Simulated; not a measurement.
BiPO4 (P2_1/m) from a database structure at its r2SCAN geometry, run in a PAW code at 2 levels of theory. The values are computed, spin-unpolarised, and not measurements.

The r2SCAN input:
```yaml
crystal:
  lattice:
    - [4.7406586411, 0.0, 0.0138554592]
    - [0.0, 7.2024897538, 0.0]
    - [-0.4325410356, 0.0, 4.7198872903]
  atoms:
    - { symbol: Bi, position: [0.8675702949, 0.25, 0.866992914] }
    - { symbol: Bi, position: [0.1324297051, 0.75, 0.133007086] }
    - { symbol: P, position: [0.34193334, 0.25, 0.3409229079] }
    - { symbol: P, position: [0.65806666, 0.75, 0.6590770921] }
    - { symbol: O, position: [0.1883907903, 0.4171642682, 0.1877461523] }
    - { symbol: O, position: [0.6915145342, 0.75, 0.3405024919] }
    - { symbol: O, position: [0.8116092097, 0.9171642682, 0.8122538477] }
    - { symbol: O, position: [0.8116092097, 0.5828357318, 0.8122538477] }
    - { symbol: O, position: [0.1883907903, 0.0828357318, 0.1877461523] }
    - { symbol: O, position: [0.3084854658, 0.25, 0.6594975081] }
    - { symbol: O, position: [0.6602852782, 0.25, 0.3063447475] }
    - { symbol: O, position: [0.3397147218, 0.75, 0.6936552525] }
kpoints:
  mp_grid: { grid: [6, 4, 6] }
  band_path:
    path:
      - [0.0, 0.0, 0.0]
      - [0.0, -0.5, 0.0]
      - [0.5, -0.5, 0.0]
      - [0.5, 0.0, 0.0]
      - [0.5, 0.0, -0.5]
      - [0.5, -0.5, -0.5]
      - [0.0, -0.5, -0.5]
      - [0.0, 0.0, -0.5]
      - [-0.5, 0.46875, 0.0]
      - [0.5, -0.3, 0.0]
    npoints: 1
hamiltonian:
  xc: r2scan
scf:
  occupations: { method: fixed }
  n_extra_bands: 7
output:
  forces: true
  stress: true
  eigenvalues: true
```

Main results, then, where recorded, the levels near the gap in eV from the Fermi energy (columns number the bands from 0), one row a point of the path (Γ, Z, D, B, A, E, C₂, Y₂, D–B (0.06), D–B (0.40)):
```
Crystal: 12 atoms, lattice volume = 161.202 Å³
Symmetry: 4 space group operations
Space group: P21/m (ITA 11)
```
```
Basis set: ecut = 500 eV, 4101 PW (Γ)
k-points: 60 of 144
SCF 1 converged in 8 iterations: F = -30893.343653 eV  dr2 = 3.08e-8
Free energy (F): -30893.343653 eV
Fermi energy:    6.321324 eV
--- Forces (eV/Å), atoms counted from 1 ---
  atom   1  Bi    -0.00160      0.00000      0.00021
  atom   2  Bi      0.00160      0.00000    -0.00021
  atom   3  P     -0.00320      0.00000    -0.00321
  atom   4  P       0.00320      0.00000      0.00321
  atom   5  O     -0.00010    -0.00017    -0.00008
  atom   6  O     -0.00434      0.00000    -0.00084
  atom   7  O       0.00010    -0.00017      0.00008
  atom   8  O       0.00010      0.00017      0.00008
  atom   9  O     -0.00010      0.00017    -0.00008
  atom  10  O       0.00434      0.00000      0.00084
  atom  11  O       0.00149      0.00000      0.00232
  atom  12  O     -0.00149      0.00000    -0.00232
--- Stress (GPa, compression-positive) ---
        0.024486       0.000000       0.005329
        0.000000       0.019211       0.000000
        0.005328       0.000000       0.018519
  P = ⅓ Tr σ = 0.0207 GPa (0.207 kbar)
```
```tsv
band_41	band_42	band_43	band_44	band_45	band_46
-1.194	-1.103	-0.951	5.396	6.279	6.481
-1.129	-0.959	-0.959	5.728	5.728	5.907
-0.679	0.000	0.000	4.777	4.777	5.629
-0.589	-0.332	-0.319	4.368	5.036	6.077
-0.732	-0.410	-0.353	5.510	5.743	5.759
-0.493	-0.397	-0.397	5.324	5.324	5.807
-0.682	-0.003	-0.003	4.778	4.778	5.629
-0.590	-0.335	-0.329	4.371	5.037	6.086
-0.677	-0.012	0.004	4.738	4.816	5.603
-0.646	-0.156	-0.099	4.544	4.974	5.681
```

r2SCAN gives an indirect gap of 4.36 eV, from D–B (0.06 of the way from D) to B; the least direct gap is 4.64 eV at D–B (0.40 of the way from D). The lowest empty level at Y₂ lies only 4 meV higher, so the place of the conduction bottom isn't settled.

Question: Another run on the same cell gave
```
Basis set: ecut = 420 eV, 3137 PW (Γ)
k-points: 20 of 32
SCF 1 stopped early in 2 iterations: F = -30847.171206 eV  dr2 = 1.42e-3
SCF 2 stopped early in 6 iterations: F = -30848.841506 eV  dr2 = 1.31e-5
hybrid outer 1: dexx = +5.351e-2 eV, tail = 1.30e-4 eV
SCF 3 converged in 6 iterations: F = -30848.841224 eV  dr2 = 6.43e-9
hybrid outer 2: dexx = +2.980e-6 eV, tail = 5.50e-8 eV, Δε = 2.21e-3 eV, ΔF = 5.00e-3 eV/Å
Free energy (F): -30848.841224 eV
Fermi energy:    5.367189 eV
--- Forces (eV/Å), atoms counted from 1 ---
  atom   1  Bi      0.11410      0.00000      0.13112
  atom   2  Bi    -0.11410      0.00000    -0.13112
  atom   3  P     -0.02528      0.00000    -0.02706
  atom   4  P       0.02528      0.00000      0.02706
  atom   5  O       0.04838    -0.16565      0.05315
  atom   6  O       0.01489      0.00000      0.20984
  atom   7  O     -0.04838    -0.16565    -0.05315
  atom   8  O     -0.04838      0.16565    -0.05315
  atom   9  O       0.04838      0.16565      0.05315
  atom  10  O     -0.01489      0.00000    -0.20984
  atom  11  O     -0.20481      0.00000    -0.03766
  atom  12  O       0.20481      0.00000      0.03766
--- Stress (GPa, compression-positive) ---
       -0.833562       0.000000      -0.372411
        0.000000      -0.245588       0.000000
       -0.372384       0.000000      -0.910194
  P = ⅓ Tr σ = -0.6631 GPa (-6.631 kbar)
```
```tsv
band_41	band_42	band_43	band_44	band_45	band_46
-1.434	-1.383	-1.259	6.916	7.846	8.101
-1.436	-1.069	-1.069	7.280	7.280	7.459
-0.949	0.000	0.000	6.296	6.296	7.165
-0.859	-0.375	-0.362	5.869	6.561	7.647
-0.694	-0.688	-0.627	7.066	7.293	7.296
-0.673	-0.480	-0.480	6.856	6.856	7.388
-0.951	-0.005	-0.005	6.297	6.297	7.166
-0.859	-0.380	-0.374	5.873	6.562	7.657
-0.945	-0.014	0.005	6.255	6.336	7.138
-0.911	-0.177	-0.108	6.050	6.498	7.221
```
Which level of theory gave it?

Answer: It is PBE0, judged by the exchange loop and the size of the gap (a near hybrid could fit too), on 4×2×4; the blocks that differ from the first input, but for the band path:
```yaml
kpoints:
  mp_grid: { grid: [4, 2, 4] }
hamiltonian:
  xc: pbe0
```
The PBE0 gap is indirect, 5.86 eV (D–B (0.06 of the way from D) to B), below the direct gap of 6.16 eV at D–B (0.40 of the way from D). The lowest empty level at Y₂ lies only 5 meV higher, so the place of the conduction bottom isn't settled. With the atoms held, the mean pressure is -0.7 GPa (compression positive). The stress of a hybrid is loosely converged here.

The hybrids run on coarser meshes, which limits their stresses and small splittings of levels.

Totals of different functionals can't be compared.

Spin-orbit coupling is left out; in compounds of Pb, Bi, Tl or Hg it can lower a gap by up to about 1 eV, split its edges or invert the bands.

Wall time of the runs with 12 atoms in the input: r2SCAN single point, 6.3 s; PBE band structure, 11 s; PBE relaxation, 41 s; r2SCAN relaxation, 42 s; PBE0 single point, 69 s. They ran on one NVIDIA H100 GPU, with 2 threads of AMD EPYC 7R13 (Zen 3). The times give a sense of scale, and aren't a controlled comparison. The hosts were shared, and the program was a development build.
